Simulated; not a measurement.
# SnS2: single points about a listed cell, part 2 of 2

A set of self-consistent runs on SnS2 under random distortions, further strains and shifts, distortions that keep the symmetry, to map its energy surface near the listed cell.

DFT PBEsol, scalar-relativistic, plane waves, PAW. Earlier steps stand in the parts before.

**5. A change within the space group**

What differs from the listed cell: strain xx, yy, zz, yz, xz, xy = -1.3, -1.3, +4.7, +0.0, +0.0, +0.0 %; atoms moved by 0.06 Å root mean square, at most 0.07 Å.

input.yaml reads:

```yaml
crystal:
  lattice:
    - [3.5518462845, 0.0, 0.0]
    - [-1.7759231422, 3.0759891127, 0.0]
    - [0.0, 0.0, 5.75271246]
  atoms:
    - { symbol: Sn, position: [0.0, 0.0, 0.0] }
    - { symbol: S, position: [0.6666666667, 0.3333333333, 0.2505245555] }
    - { symbol: S, position: [0.3333333333, 0.6666666667, 0.7494754445] }
basis:
  ecutwfc: 420
kpoints:
  mp_grid: { grid: [9, 9, 6] }
hamiltonian:
  xc: pbesol
scf:
  occupations: { method: gaussian, width: 0.02 }
output:
  forces: true
  stress: true
  eigenvalues: true
```

Run with:

```
dft run input.yaml --threads 1 --pin off --max-ram 1331MiB --backend cpu --events-out ev --progress --plain --runs-dir out
```

The log of the run, shortened:

```text
Warning: RAYON_NUM_THREADS=1 ignored (pool sized by the plan → 1); use --threads N
[...]
Pseudopotentials: kind: paw
Pseudopotential: Sn, paw, valence charge 14, recommended cutoff 420 eV (normal), Sn.paw
Pseudopotential: S, paw, valence charge 6, recommended cutoff 420 eV (normal), S.paw
Functional definition: PBEsol
[...]
Crystal: 3 atoms, lattice volume = 62.851 Å³
Basis set: ecut = 420 eV, 1237 PW (Γ), exchange–correlation on 48×48×80 points (8 copies of the dense FFT grid, shifted against one another)
Bands: 17, of which v1, the nominal top of the filled ones, is band 13 counted from 1 (12 counted from 0)
Symmetry: 12 space group operations
Space group: P-3m1 (ITA 164), of the structure as read, at distance tolerance 4.0e-5 Å
k-points: 62 of 486
[...]
SCF iter   1: F=—  HF=-7720.719163 eV  |F-HF|=—  |Δ(HF+E_count)|=         —  Δρ=5.11e-3  dr2=2.77e-2  ethr=1.77e-3  ⟨swp⟩=6.5  Hψ=6306  notcnv=0
[...]
SCF iter   6: F=-7720.709327 eV  HF=-7720.709327 eV  |F-HF|=4.32e-8  |Δ(HF+E_count)|=   3.99e-7  Δρ=6.13e-6  dr2=2.20e-8  ethr=3.85e-10  ⟨swp⟩=6.1  Hψ=5391  notcnv=0
[...]
SCF converged after 6 iterations
Free energy (F): -7720.709327 eV
[...]
E sigma→0 (E₀):  -7720.709327 eV
Fermi energy:    8.225792 eV
[...]
--- Forces (eV/Å), atoms counted from 1 ---
  atom   1  Sn     0.00000000    -0.00000000    -0.00000000
  atom   2  S      0.00000000     0.00000000     0.78873207
  atom   3  S     -0.00000000     0.00000000    -0.78873207
[...]
--- Stress (GPa, compression-positive) ---
        8.203128       0.000000      -0.000000
        0.000000       8.203128       0.000000
       -0.000000       0.000000       7.244961
  P = ⅓ Tr σ = 7.8837 GPa (78.837 kbar)
--- Band table (eV; the first three rows and the last of 62) ---
  k-point 0: bands = ["-13.4507", "-13.4507", "-13.3856", "-13.3481", "-13.3481", "-6.9439", "-4.5532", "1.5470", "6.8136", "6.8136", "7.1405", "7.1405", "7.5018", "9.8596", "11.1168", "13.0323", "13.0323"]
[...]
```

It took 6.6 s on 1 thread of an x86-64 CPU, shared host; peak memory 0.38 GiB.

**6. Variant: occupations.width 0.001, lower_state_search standard, ecutwfc left out**

Edit input.yaml of step 5 so:

```diff
@@ -9,4 +9,2 @@
     - { symbol: S, position: [0.3333333333, 0.6666666667, 0.7494754445] }
-basis:
-  ecutwfc: 420
 kpoints:
@@ -16,6 +14,7 @@
 scf:
-  occupations: { method: gaussian, width: 0.02 }
+  occupations: { method: gaussian, width: 0.001 }
+  lower_state_search: standard
 output:
   forces: true
+  eigenvalues: true
   stress: true
-  eigenvalues: true
```

Run with:

```
dft run input.yaml --threads 1 --pin off --max-ram 1331MiB --backend cpu --events-out ev --progress --plain --runs-dir out
```

The log of the run, shortened:

```text
Warning: RAYON_NUM_THREADS=1 ignored (pool sized by the plan → 1); use --threads N
[...]
Pseudopotentials: kind: paw
Pseudopotential: Sn, paw, valence charge 14, recommended cutoff 420 eV (normal), Sn.paw
Pseudopotential: S, paw, valence charge 6, recommended cutoff 420 eV (normal), S.paw
Functional definition: PBEsol
[...]
Crystal: 3 atoms, lattice volume = 62.851 Å³
Basis set: ecut = 420 eV, 1237 PW (Γ), exchange–correlation on 48×48×80 points (8 copies of the dense FFT grid, shifted against one another)
Bands: 17, of which v1, the nominal top of the filled ones, is band 13 counted from 1 (12 counted from 0)
Symmetry: 12 space group operations
Space group: P-3m1 (ITA 164), of the structure as read, at distance tolerance 4.0e-5 Å
k-points: 62 of 486
[...]
SCF iter   1: F=—  HF=-7720.719163 eV  |F-HF|=—  |Δ(HF+E_count)|=         —  Δρ=5.11e-3  dr2=2.77e-2  ethr=1.77e-3  ⟨swp⟩=6.5  Hψ=6327  notcnv=0
[...]
SCF iter   6: F=-7720.709327 eV  HF=-7720.709327 eV  |F-HF|=4.27e-8  |Δ(HF+E_count)|=   4.01e-7  Δρ=6.31e-6  dr2=2.24e-8  ethr=3.85e-10  ⟨swp⟩=6.0  Hψ=5375  notcnv=0
[...]
SCF converged after 6 iterations
Free energy (F): -7720.709327 eV
[...]
E sigma→0 (E₀):  -7720.709327 eV
Fermi energy:    8.226037 eV
[...]
--- Forces (eV/Å), atoms counted from 1 ---
  atom   1  Sn     0.00000000     0.00000000    -0.00000000
  atom   2  S      0.00000000     0.00000000     0.78873059
  atom   3  S      0.00000000    -0.00000000    -0.78873059
[...]
--- Stress (GPa, compression-positive) ---
        8.203118       0.000000       0.000000
        0.000000       8.203118       0.000000
       -0.000000       0.000000       7.244953
  P = ⅓ Tr σ = 7.8837 GPa (78.837 kbar)
--- Band table (eV; the first three rows and the last of 62) ---
  k-point 0: bands = ["-13.4507", "-13.4507", "-13.3857", "-13.3482", "-13.3482", "-6.9439", "-4.5532", "1.5470", "6.8136", "6.8136", "7.1405", "7.1405", "7.5018", "9.8596", "11.1168", "13.0323", "13.0323"]
[...]
```

Wall time 7.4 s (1 thread of an x86-64 CPU, shared host); peak memory 0.38 GiB.

| run | ending | energy change | pressure (GPa) | gap (eV) | force (eV/Å) | cycles | time |
| --- | --- | --- | --- | --- | --- | --- | --- |
| step 5 | converged | 0 | 7.9 | 1.45 | 0.79 | 6 | 6.6 s |
| variant | converged | 0.0 meV/atom (σ→0) | 7.9 | 1.45 | 0.79 | 6 | 7.4 s |

The changed input (smearing and search for lower states) leaves the energy the same to the digits printed.

**7. A distortion that keeps the symmetry**

The change: strain xx, yy, zz, yz, xz, xy = +0.5, +0.5, +9.5, +0.0, +0.0, +0.0 %; atoms moved by 0.15 Å root mean square, at most 0.18 Å.

input.yaml reads:

```yaml
crystal:
  lattice:
    - [3.6178391128, 0.0, 0.0]
    - [-1.8089195563, 3.1331405784, 0.0]
    - [0.0, 0.0, 6.01829242]
  atoms:
    - { symbol: Sn, position: [0.0, 0.0, 0.0] }
    - { symbol: S, position: [0.6666666667, 0.3333333333, 0.2304613887] }
    - { symbol: S, position: [0.3333333333, 0.6666666667, 0.7695386113] }
basis:
  ecutwfc: 420
kpoints:
  mp_grid: { grid: [9, 9, 6] }
hamiltonian:
  xc: pbesol
scf:
  occupations: { method: gaussian, width: 0.02 }
output:
  forces: true
  stress: true
  eigenvalues: true
```

Run with:

```
dft run input.yaml --threads 1 --pin off --max-ram 1331MiB --backend cpu --events-out ev --progress --plain --runs-dir out
```

The log of the run, shortened:

```text
Warning: RAYON_NUM_THREADS=1 ignored (pool sized by the plan → 1); use --threads N
[...]
Pseudopotentials: kind: paw
Pseudopotential: Sn, paw, valence charge 14, recommended cutoff 420 eV (normal), Sn.paw
Pseudopotential: S, paw, valence charge 6, recommended cutoff 420 eV (normal), S.paw
Functional definition: PBEsol
[...]
Crystal: 3 atoms, lattice volume = 68.219 Å³
Basis set: ecut = 420 eV, 1305 PW (Γ), exchange–correlation on 50×50×90 points (8 copies of the dense FFT grid, shifted against one another)
Bands: 17, of which v1, the nominal top of the filled ones, is band 13 counted from 1 (12 counted from 0)
Symmetry: 12 space group operations
Space group: P-3m1 (ITA 164), of the structure as read, at distance tolerance 4.1e-5 Å
k-points: 62 of 486
[...]
SCF iter   1: F=—  HF=-7720.721224 eV  |F-HF|=—  |Δ(HF+E_count)|=         —  Δρ=4.51e-3  dr2=2.04e-2  ethr=1.77e-3  ⟨swp⟩=6.5  Hψ=6319  notcnv=0
[...]
SCF iter   7: F=-7720.713360 eV  HF=-7720.713360 eV  |F-HF|=1.02e-8  |Δ(HF+E_count)|=   6.07e-8  Δρ=2.59e-6  dr2=5.50e-9  ethr=3.85e-10  ⟨swp⟩=5.5  Hψ=4418  notcnv=0
[...]
SCF converged after 7 iterations
Free energy (F): -7720.713360 eV
[...]
E sigma→0 (E₀):  -7720.713360 eV
Fermi energy:    7.084472 eV
[...]
--- Forces (eV/Å), atoms counted from 1 ---
  atom   1  Sn     0.00000000     0.00000000     0.00000000
  atom   2  S      0.00000000     0.00000000     1.17632836
  atom   3  S     -0.00000000    -0.00000000    -1.17632836
[...]
--- Stress (GPa, compression-positive) ---
        5.502619      -0.000000      -0.000000
        0.000000       5.502619       0.000000
       -0.000000       0.000000       7.651390
  P = ⅓ Tr σ = 6.2189 GPa (62.189 kbar)
--- Band table (eV; the first three rows and the last of 62) ---
  k-point 0: bands = ["-14.5707", "-14.5707", "-14.5137", "-14.4769", "-14.4769", "-7.9016", "-5.5735", "1.0210", "5.4828", "5.4828", "5.8865", "5.8865", "6.2550", "8.5261", "9.7791", "11.6274", "11.6274"]
[...]
```

Wall time 8.2 s (1 thread of an x86-64 CPU, shared host); peak memory 0.39 GiB.

**8. Changed: occupations.method tetrahedron_uncorrected, width left out**

Edit input.yaml of step 7 so:

```diff
@@ -16,6 +16,6 @@
 scf:
-  occupations: { method: gaussian, width: 0.02 }
+  occupations: { method: tetrahedron_uncorrected }
 output:
   forces: true
+  eigenvalues: true
   stress: true
-  eigenvalues: true
```

Run with:

```
dft run input.yaml --threads 1 --pin off --max-ram 1331MiB --backend cpu --events-out ev --progress --plain --runs-dir out
```

The log of the run, shortened:

```text
Warning: RAYON_NUM_THREADS=1 ignored (pool sized by the plan → 1); use --threads N
[...]
Pseudopotentials: kind: paw
Pseudopotential: Sn, paw, valence charge 14, recommended cutoff 420 eV (normal), Sn.paw
Pseudopotential: S, paw, valence charge 6, recommended cutoff 420 eV (normal), S.paw
Functional definition: PBEsol
[...]
Crystal: 3 atoms, lattice volume = 68.219 Å³
Basis set: ecut = 420 eV, 1305 PW (Γ), exchange–correlation on 50×50×90 points (8 copies of the dense FFT grid, shifted against one another)
Bands: 17, of which v1, the nominal top of the filled ones, is band 13 counted from 1 (12 counted from 0)
Symmetry: 12 space group operations
Space group: P-3m1 (ITA 164), of the structure as read, at distance tolerance 4.1e-5 Å
k-points: 62 of 486
[...]
SCF iter   1: F=—  HF=-7720.721224 eV  |F-HF|=—  |Δ(HF+E_count)|=         —  Δρ=4.51e-3  dr2=2.04e-2  ethr=1.77e-3  ⟨swp⟩=6.6  Hψ=6342  notcnv=0
[...]
SCF iter   7: F=-7720.713360 eV  HF=-7720.713360 eV  |F-HF|=1.03e-8  |Δ(HF+E_count)|=   6.35e-8  Δρ=2.66e-6  dr2=5.67e-9  ethr=3.85e-10  ⟨swp⟩=4.6  Hψ=3463  notcnv=0
[...]
SCF converged after 7 iterations
Free energy (F): -7720.713360 eV
[...]
E sigma→0 (E₀):  -7720.713360 eV
Fermi energy:    6.259274 eV
[...]
--- Forces (eV/Å), atoms counted from 1 ---
  atom   1  Sn     0.00000000     0.00000000     0.00000000
  atom   2  S     -0.00000000     0.00000000     1.17632827
  atom   3  S      0.00000000    -0.00000000    -1.17632827
[...]
--- Stress (GPa, compression-positive) ---
        5.502618      -0.000000      -0.000000
       -0.000000       5.502618       0.000000
       -0.000000       0.000000       7.651387
  P = ⅓ Tr σ = 6.2189 GPa (62.189 kbar)
--- Band table (eV; the first three rows and the last of 62) ---
  k-point 0: bands = ["-14.5707", "-14.5707", "-14.5137", "-14.4769", "-14.4769", "-7.9016", "-5.5735", "1.0210", "5.4828", "5.4828", "5.8865", "5.8865", "6.2550", "8.5261", "9.7791", "11.6274", "11.6274"]
[...]
```

It took 8.9 s on 1 thread of an x86-64 CPU, shared host; peak memory 0.37 GiB.

| run | ending | energy change | pressure (GPa) | gap (eV) | force (eV/Å) | cycles | time |
| --- | --- | --- | --- | --- | --- | --- | --- |
| step 7 | converged | 0 | 6.2 | 1.65 | 1.18 | 7 | 8.2 s |
| variant | converged | 0.0 meV/atom (σ→0) | 6.2 | 1.65 | 1.18 | 7 | 8.9 s |

The changed input (smearing) leaves the energy the same to the digits printed.

**9. Results**

What follows sums up all 2 parts.

| step | case | energy (meV/atom) | pressure (GPa) | largest force (eV/Å) | gap on the mesh (eV) |
| --- | --- | --- | --- | --- | --- |
| 2 | random moves and strain, cell strained | +0.0 | -1.5 | 1.19 | 0.25 |
| 3 | a change within the space group | -92.0 | 2.6 | 1.07 | 0.67 |
| 5 | a change within the space group | -117.3 | 7.9 | 0.79 | 1.45 |
| 7 | a distortion that keeps the symmetry | -118.6 | 6.2 | 1.18 | 1.65 |

Energies are counted from step 2, with the smearing taken to zero. 

In words: Among the distorted cells of the listed formula and level the largest force, 1.19 eV/Å, acts on S2 in step 2. Among the distorted cells of the listed formula and level the gap runs from 0.25 eV to 1.65 eV.

These are semilocal Kohn-Sham gaps, which aren't the measured quantity. Such gaps usually fall short of the measured ones.
